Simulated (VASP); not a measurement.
# Settings for PbI₂: effective masses

PbI₂, P-3m1 (no. 164), 3 atoms in the cell. R2SCAN, spin-orbit coupling, effective masses by finite differences; PAW potentials Pb_d, I (PBE set). VASP 6.6.1.

Wanted: masses at the band edges within 5 %; gap between the edges within 0.01 eV.

POSCAR:
```
PbI2
1.0
    4.5550000000      0.0000000000      0.0000000000
   -2.2775000000      3.9447457142      0.0000000000
    0.0000000000      0.0000000000      6.9770000000
Pb I
1 2
Direct
    0.0000000000      0.0000000000      0.0000000000
    0.6666666667      0.3333333333      0.7350000000
    0.3333333333      0.6666666667      0.2650000000
```

The series start from Step in k (1/Å): 0.02; Cutoff ENCUT (eV): 500; k mesh: 5 × 5 × 3; SCF threshold EDIFF (eV): 1e-8; PREC: Accurate. Each series keeps the choices made before it, and each single choice may use up half of a tolerance. Times cover all steps of a run.

## Step in k (1/Å)

| Step in k (1/Å) | Masses at the band edges, largest deviation | Gap between the edges (eV) | Time (s) |
|---|---|---|---|
| 0.1 | 16 % | 1.891 | 1447 |
| 0.06 | 5.9 % | 1.891 | 1427 |
| 0.035 | 2 % | 1.891 | 1463 |
| 0.02 | 0.6 % | 1.891 | 1478 |
| 0.01 | 0.13 % | 1.891 | 1463 |
| 0.005 (reference) | 0 % | 1.891 | 1459 |

Chosen: 0.035, the loosest value from which every tighter one stays within half of the tolerance.

## Cutoff ENCUT (eV)

| Cutoff ENCUT (eV) | Masses at the band edges, largest deviation | Gap between the edges (eV) | Time (s) |
|---|---|---|---|
| 250 | 0.13 % | 1.891 | 277 |
| 300 | 0.3 % | 1.891 | 594 |
| 350 | 0.26 % | 1.891 | 646 |
| 400 | 0.069 % | 1.891 | 912 |
| 500 | 0.12 % | 1.891 | 1463 |
| 600 (reference) | 0 % | 1.891 | 1701 |

Chosen: 250.

A joint check of all choices isn't shown.

## The input

INCAR.step1:
```
SYSTEM = PbI2
ALGO = Normal
EDIFF = 1E-8
ENCUT = 250
GGA_COMPAT = .FALSE.
ISMEAR = 0
KPAR = 4
LASPH = .TRUE.
LCHARG = .FALSE.
LMIXTAU = .TRUE.
LREAL = .FALSE.
LSORBIT = .TRUE.
LWAVE = .TRUE.
MAGMOM = 9*0
METAGGA = R2SCAN
NBANDS = 41
NELM = 120
PREC = Accurate
SIGMA = 0.02
```

INCAR.step2, as INCAR.step1 but for:
```
+ ISTART = 1
+ LORBIT = 10
```

INCAR.step3, as INCAR.step2 but for:
```
- LWAVE = .TRUE.
+ LWAVE = .FALSE.
```

KPOINTS:
```
Automatic mesh
0
Gamma
  5 5 3
  0 0 0
```

KPOINTS_OPT.step1:
```
path GMKGALHA,LM,KH
16
line-mode
reciprocal
 0.0000000000  0.0000000000  0.0000000000  G
 0.5000000000  0.0000000000  0.0000000000  M

 0.5000000000  0.0000000000  0.0000000000  M
 0.3333333333  0.3333333333  0.0000000000  K

 0.3333333333  0.3333333333  0.0000000000  K
 0.0000000000  0.0000000000  0.0000000000  G

 0.0000000000  0.0000000000  0.0000000000  G
 0.0000000000  0.0000000000  0.5000000000  A

 0.0000000000  0.0000000000  0.5000000000  A
[... 3 lines left out ...]
 0.3333333333  0.3333333333  0.5000000000  H

 0.3333333333  0.3333333333  0.5000000000  H
 0.0000000000  0.0000000000  0.5000000000  A

 0.5000000000  0.0000000000  0.5000000000  L
 0.5000000000  0.0000000000  0.0000000000  M

 0.3333333333  0.3333333333  0.0000000000  K
 0.3333333333  0.3333333333  0.5000000000  H
```

KPOINTS_OPT.step2:
```
band edges and their surroundings
46
Reciprocal
  0.0000000000   0.0000000000   0.5000000000 1
  0.0217485230  -0.0108742615   0.5000000000 1
 -0.0217485230   0.0108742615   0.5000000000 1
  0.0000000000   0.0188347734   0.5000000000 1
  0.0000000000  -0.0188347734   0.5000000000 1
  0.0000000000   0.0000000000   0.5333127211 1
  0.0000000000   0.0000000000   0.4666872789 1
  0.0217485230   0.0079605119   0.5000000000 1
  0.0217485230  -0.0297090349   0.5000000000 1
[... 30 lines left out ...]
  0.0000000000   0.0188347734   0.4666872789 1
  0.0000000000  -0.0188347734   0.5333127211 1
  0.0000000000  -0.0188347734   0.4666872789 1
  0.0153785281   0.0056289319   0.5000000000 1
 -0.0153785281  -0.0056289319   0.5000000000 1
  0.0125565156   0.0045960037   0.5192331085 1
 -0.0125565156  -0.0045960037   0.4807668915 1
```

KPOINTS_OPT.step3:
```
band edges and their surroundings
46
Reciprocal
  0.0000000000   0.0000000000   0.5000000000 1
  0.0253732768  -0.0126866384   0.5000000000 1
 -0.0253732768   0.0126866384   0.5000000000 1
  0.0000000000   0.0219739023   0.5000000000 1
  0.0000000000  -0.0219739023   0.5000000000 1
  0.0000000000   0.0000000000   0.5388648413 1
  0.0000000000   0.0000000000   0.4611351587 1
  0.0253732768   0.0092872639   0.5000000000 1
  0.0253732768  -0.0346605407   0.5000000000 1
[... 30 lines left out ...]
  0.0000000000   0.0219739023   0.4611351587 1
  0.0000000000  -0.0219739023   0.5388648413 1
  0.0000000000  -0.0219739023   0.4611351587 1
  0.0179416161   0.0065670873   0.5000000000 1
 -0.0179416161  -0.0065670873   0.5000000000 1
  0.0146492682   0.0053620043   0.5224386266 1
 -0.0146492682  -0.0053620043   0.4775613734 1
```

Commands (each step's output is kept before the next begins):
```
cat potpaw_PBE.64/Pb_d/POTCAR potpaw_PBE.64/I/POTCAR > POTCAR
cp INCAR.step1 INCAR
cp KPOINTS_OPT.step1 KPOINTS_OPT
mpirun -np 4 vasp_ncl > vasp.out
cp INCAR.step2 INCAR
cp KPOINTS_OPT.step2 KPOINTS_OPT
mpirun -np 4 vasp_ncl > vasp.out
cp INCAR.step3 INCAR
cp KPOINTS_OPT.step3 KPOINTS_OPT
mpirun -np 4 vasp_ncl > vasp.out
```

Limits: very small steps in k measure the noise of the levels more than their curvature.

The chosen input took VASP 6.6.1 277 s on 4 cores (Intel Xeon 6975P-C (Granite Rapids)), a shared host.
